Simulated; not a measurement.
# NbRu: convergence with smearing width

NbRu:

```
Ru Nb
1.0
     3.18400    0.00000    0.00000
     0.00000    3.18400    0.00000
     0.00000    0.00000    3.18400
Ru Nb
1 1
Direct
  0.50359 0.50824 0.50945
  0.00849 0.99990 0.00095
```

The cell isn't the ideal one: atoms moved at random, drawn with an rms of 0.05 Å.

```yaml
Program: an electronic-structure code
Task: convergence study
Functional: r2SCAN
Potentials_or_basis: built-in PAW
Cutoff: "500 eV (not typed: the program's choice for these potentials)"
k_mesh: 6 × 6 × 6
Occupations: fermi-dirac, width 0.3 eV
Spin: no spin polarisation
```

These are the settings of the first run; the series varies smearing width, with any setting tied to it.

Hardware: 2 threads of Arm Neoverse V2, on a shared host.

```
smearing width  energy less the tightest run, at zero smearing (meV/atom)  pressure (GPa)  largest force (eV/Å)  SCF cycles  CPU time (s)  peak memory (GiB)
        0.3 eV                                                     -22.52           -3.41                 0.154           7            12               0.44
        0.2 eV                                                     -10.26           -4.22                 0.153           7            12               0.44
       0.15 eV                                                      -5.88           -4.56                 0.158           7            12               0.43
        0.1 eV                                                      -2.83           -4.83                 0.168           7            12               0.43
       0.05 eV                                                      -0.82           -4.98                 0.180           7            12               0.43
      0.025 eV                                                      -0.01           -4.97                 0.186           8            12               0.43
       0.01 eV                                                      -0.02           -4.96                 0.195           9            13               0.43
      0.005 eV                                                       0.00           -4.97                 0.197           8            13               0.43
```

Against the tightest run, the energy stays within 1 meV/atom from 0.05 eV on; the pressure stays within 0.1 GPa from 0.05 eV on; the largest force stays within 0.005 eV/Å from 0.01 eV on. Narrower smearing needs a denser k mesh, so at a fixed mesh the narrowest width isn't the most accurate. The tightest run that finished is the yardstick and may itself not be fully converged.

Caveat, for the tightest run too: the PAW data sets come from PBE, with cores solved anew for the run's functional, which leaves a small shift of forces and pressure.
